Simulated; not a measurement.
# Kick test of a cell of SrZrO3

It was relaxed at this level from a Materials Project cell.

The calculation used DFT PBE, scalar-relativistic, plane waves, PAW. Settings: cutoff 420 eV, Γ-centred mesh 6×6×6 on the computed 10-atom cell, Gaussian smearing of 0.02 eV; no spin polarisation.

The cell below (10 atoms, space group Imma (No. 74)) is relaxed within its symmetry.

```cif
data_structure
_symmetry_space_group_name_H-M 'P 1'
_symmetry_Int_Tables_number 1
_cell_length_a 5.8438
_cell_length_b 5.8438
_cell_length_c 5.8438
_cell_angle_alpha 119.765
_cell_angle_beta 90.459
_cell_angle_gamma 119.706
_cell_volume 141.67
loop_
_atom_site_label
_atom_site_type_symbol
_atom_site_fract_x
_atom_site_fract_y
_atom_site_fract_z
_atom_site_occupancy
Sr1 Sr 0.23873 0.48873 0.75000 1
Sr2 Sr 0.76127 0.51127 0.25000 1
Zr1 Zr 0.50000 0.00000 0.50000 1
Zr2 Zr 0.00000 0.00000 0.00000 1
O1 O 0.66738 0.91738 0.75000 1
O2 O 0.33262 0.08262 0.25000 1
O3 O 0.20466 0.50000 0.20466 1
O4 O 0.79534 0.00000 0.29534 1
O5 O 0.20466 0.00000 0.70466 1
O6 O 0.79534 0.50000 0.79534 1
```

For the test it was strained at random (σ = 1.5 % a component), the atoms were moved at random (σ = 0.05 Å), and all was relaxed again on a coarse 4×4×4 mesh (in the run’s order of axes) with 0.10 eV smearing, with no symmetry imposed.

Q: What happens?

A: It returns, within 1 meV/atom of the unmoved cell on that mesh and with the same symmetry when read at 0.1 Å (C2/m at 0.01 Å, so small strains and shifts remain). No instability shows in this cell; modes of other wave vectors, which need another repeat, aren't tested.

Wall time of the runs with 10 atoms in the input, where recorded: PBE single point, 4.2 s; PBE cell relaxation (2 runs), 69 to 83 s each. They ran on one thread of Intel Xeon 6975P-C (Granite Rapids). Launch command: `dft run input.yaml --threads 1 --pin off --max-ram 2560MiB --backend cpu --events-out ev --progress --plain --runs-dir out`. Each time covers all that its run computed. The hosts were shared, and the program was a development build.
